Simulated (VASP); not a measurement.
# ZrSe₂: convergence, band structure

ZrSe₂, P-3m1 (no. 164), 3 atoms in the cell. AM05; PAW potentials Zr_sv, Se (PBE set). VASP 6.6.1.

Wanted: band energies at the path's corners within 0.1 eV; smallest gap over path and mesh within 0.05 eV.

What the run is for: bands; Route: KPOINTS_OPT.

Caution: the series after EDIFF ran at its loose choice, so their scatter is partly unfinished convergence.

Band energies at the path's corners: the two highest filled and two next bands alone, counted from the valence top.

POSCAR:
```
ZrSe2
1.0
    3.7980000000      0.0000000000      0.0000000000
   -1.8990000000      3.2891644836      0.0000000000
    0.0000000000      0.0000000000      6.1920000000
Zr Se
1 2
Direct
    0.0000000000      0.0000000000      0.0000000000
    0.6666666667      0.3333333333      0.7500000000
    0.3333333333      0.6666666667      0.2500000000
```

The series start from Plane-wave cutoff (eV): 260; k-point mesh: 6 × 6 × 3; Electronic threshold (eV): 1e-6; Precision mode (PREC): Accurate; Bands in all (NBANDS): 25; Aspherical gradient terms in the spheres (LASPH): yes; Highest l that the mixer handles (LMAXMIX): 4. Each series keeps the choices made before it, and each single choice may use up half of a tolerance.

## Plane-wave cutoff (eV)

| Plane-wave cutoff (eV) | Band energies at the path's corners, largest deviation (eV) | Smallest gap over path and mesh (eV) | Time (s) |
|---|---|---|---|
| 180 | 0.06 | 0.304 | 24 |
| 230 | 0.00 | 0.320 | 26 |
| 260 | 0.00 | 0.320 | 33 |
| 300 | 0.00 | 0.320 | 47 |
| 370 | 0.00 | 0.320 | 53 |
| 460 (reference) | 0.00 | 0.320 | 94 |

Chosen: 230, the loosest value from which every tighter one stays within half of the tolerance.

## k-point mesh

| k-point mesh | Band energies at the path's corners, largest deviation (eV) | Smallest gap over path and mesh (eV) |
|---|---|---|
| 3 × 3 × 2 | 0.11 | 0.248 |
| 4 × 4 × 2 | 0.06 | 0.283 |
| 4 × 4 × 3 | 0.06 | 0.287 |
| 6 × 6 × 3 | 0.01 | 0.320 |
| 7 × 7 × 4 | 0.00 | 0.326 |
| 8 × 8 × 5 (reference) | 0.00 | 0.329 |

Chosen: 6 × 6 × 3.

## Electronic threshold (eV)

| Electronic threshold (eV) | Band energies at the path's corners, largest deviation (eV) | Smallest gap over path and mesh (eV) | Time (s) |
|---|---|---|---|
| 0.001 | 0.00 | 0.326 | 12 |
| 0.0001 | 0.00 | 0.326 | 14 |
| 1e-5 | 0.00 | 0.326 | 16 |
| 1e-6 | 0.00 | 0.326 | 18 |
| 1e-7 (reference) | 0.00 | 0.326 | 18 |

Chosen: 0.001.

## Precision mode (PREC)

| Precision mode (PREC) | Band energies at the path's corners, largest deviation (eV) | Smallest gap over path and mesh (eV) | Time (s) |
|---|---|---|---|
| SingleN | 0.01 | 0.327 | 7.7 |
| Normal | 0.00 | 0.326 | 7.9 |
| Accurate (reference) | 0.00 | 0.326 | 12 |

Chosen: SingleN.

## Bands in all (NBANDS)

| Bands in all (NBANDS) | Band energies at the path's corners, largest deviation (eV) | Smallest gap over path and mesh (eV) | Time (s) |
|---|---|---|---|
| 14 | 0.02 | 0.329 | 5.7 |
| 15 | 0.00 | 0.329 | 5.9 |
| 16 | 0.00 | 0.330 | 6.1 |
| 18 | 0.00 | 0.329 | 6.4 |
| 25 | 0.00 | 0.327 | 7.7 |
| 35 (reference) | 0.00 | 0.327 | 9.7 |

Chosen: 14.

## Aspherical gradient terms in the spheres (LASPH)

| Aspherical gradient terms in the spheres (LASPH) | Band energies at the path's corners, largest deviation (eV) | Smallest gap over path and mesh (eV) | Time (s) |
|---|---|---|---|
| yes | 0.00 | 0.329 | 5.7 |
| no | 0.00 | 0.327 | 3.4 |

Chosen: yes; no would be accurate enough too and is faster here.

## Highest l that the mixer handles (LMAXMIX)

| Highest l that the mixer handles (LMAXMIX) | Band energies at the path's corners, largest deviation (eV) | Smallest gap over path and mesh (eV) | Time (s) |
|---|---|---|---|
| 4 | 0.00 | 0.329 | 5.7 |
| 2 | 0.00 | 0.329 | 5.7 |
| 6 | 0.00 | 0.329 | 5.7 |

Chosen: 4; no other choice that stays within half of the tolerance saves 30 % of the time.

## All choices together

| Input | Band energies at the path's corners, largest deviation (eV) | Smallest gap over path and mesh (eV) | Time (s) |
|---|---|---|---|
| the program's defaults (naive) | 0.07 | 0.283 | 10 |
| chosen settings | 0.01 | 0.329 | 5.7 |
| reference settings throughout | 0.00 | 0.329 | 294 |

The tolerance is met.

## The input

INCAR:
```
ALGO     = Normal         # electronic algorithm
EDIFF    = 0.001          # SCF threshold, eV
EFERMI   = MIDGAP       
ENCUT    = 230            # plane-wave cutoff, eV
GGA      = AM             # functional
GGA_COMPAT= False        
ISMEAR   = 0              # smearing method
LASPH    = True           # aspherical terms in the spheres
LCHARG   = False          # write CHGCAR
LMAXMIX  = 4              # l up to which the mixer works
LREAL    = False          # projectors in reciprocal space
LWAVE    = False          # write WAVECAR
NBANDS   = 14             # bands
NELM     = 120            # most SCF steps
PREC     = SingleN        # precision mode
SIGMA    = 0.03           # smearing width, eV
```

KPOINTS:
```
Automatic mesh
0
Gamma
  6 6 3
  0 0 0
```

KPOINTS_OPT:
```
path GMKGALHA,LM,KH
5
line-mode
reciprocal
 0.0000000000  0.0000000000  0.0000000000  G
 0.5000000000  0.0000000000  0.0000000000  M

 0.5000000000  0.0000000000  0.0000000000  M
 0.3333333333  0.3333333333  0.0000000000  K

 0.3333333333  0.3333333333  0.0000000000  K
 0.0000000000  0.0000000000  0.0000000000  G

 0.0000000000  0.0000000000  0.0000000000  G
 0.0000000000  0.0000000000  0.5000000000  A

 0.0000000000  0.0000000000  0.5000000000  A
 0.5000000000  0.0000000000  0.5000000000  L

 0.5000000000  0.0000000000  0.5000000000  L
 0.3333333333  0.3333333333  0.5000000000  H

 0.3333333333  0.3333333333  0.5000000000  H
 0.0000000000  0.0000000000  0.5000000000  A

 0.5000000000  0.0000000000  0.5000000000  L
 0.5000000000  0.0000000000  0.0000000000  M

 0.3333333333  0.3333333333  0.0000000000  K
 0.3333333333  0.3333333333  0.5000000000  H
```

Commands:
```
cat potpaw_PBE.64/Zr_sv/POTCAR potpaw_PBE.64/Se/POTCAR > POTCAR
mpirun -np 1 vasp_std > vasp.out
```

The naive input happens to agree within the tolerance here, in 10 s.

Limits: AM05 gaps are mostly well below measured ones; 5 points a segment give these numbers, but are too few to draw the bands.

The chosen input took VASP 6.6.1 5.7 s on 1 core (AMD EPYC 9R45 (Zen 5)), a shared host.

## An input that fails: tetrahedra on too few k points

VASP's message: IBZKPT: tetrahedron method fails for NKPT<4. NKPT = 1.

k mesh: 6 × 6 × 3 becomes 1 × 1 × 1.

Changes against the starting input:
```
- ISMEAR = 0
- NELM = 120
+ ISMEAR = -5
+ NELM = 97
```
